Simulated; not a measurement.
The system is GdSi2Rh2.

```
Gd Rh Si
1.0
    -2.02712    2.02712    5.00637
     2.02712   -2.02712    5.00637
     2.02712    2.02712   -5.00637
Gd Rh Si
1 2 2
Cartesian
  0.0000 0.0000 0.0000
  2.0271 0.0000 2.5032
  0.0000 2.0271 2.5032
  0.0000 0.0000 3.7735
  0.0000 0.0000 6.2393
```

The cell is a database's computed one.

Base run:

| Item | Value |
| --- | --- |
| Program | unnamed code |
| Functional | PBEsol |
| Potentials or basis | built-in PAW |
| Cutoff | 420 eV (not typed: the program's choice for these potentials) |
| k mesh | 9 × 9 × 9 |
| Occupations | fermi-dirac, width 0.05 eV |
| Spin | collinear spin, ferromagnetic start |
| Starting moments | [7.0, 0.6, 0.6, 0.0, 0.0] μB |

Its results: band gap on the k mesh none (metal or under the smearing width); pressure -3.2 GPa; net moment 7.12 μB per cell; site moments Gd +6.98; Rh +0.02; Si -0.00 μB; largest force 0.054 eV/Å.

Problem. The run is repeated on the same cell with these changes: functional from PBEsol to revPBE. What comes out?

Solution. Band gap on the k mesh none (metal or under the smearing width); pressure 4.5 GPa; net moment 7.12 μB per cell; site moments Gd +6.98; Rh +0.02; Si -0.00 μB; largest force 0.223 eV/Å.

revPBE binds less tightly than PBEsol, so the same cell stands under more pressure.

Caveats: spin-orbit coupling is left out, which moves the levels of the heavy elements; without U or exact exchange the f levels are misplaced, which can close gaps and shift moments and volumes; the PAW data sets come from PBE, with cores solved anew for the run's functional, which leaves a small shift of forces and pressure.

Wall time of the runs with 5 atoms in the input: PBEsol band structure, 21 s on 2 threads of Intel Xeon Platinum 8488C (Sapphire Rapids); revPBE band structure, 24 s on 2 threads of Intel Xeon 6975P-C (Granite Rapids). Launch command: `dft run input.yaml --threads 2 --pin off --max-ram 5632MiB --backend cpu --events-out ev --progress --plain --runs-dir out`. The times give a sense of scale, and aren't a controlled comparison. The hosts were shared with other jobs. The program was a development build.
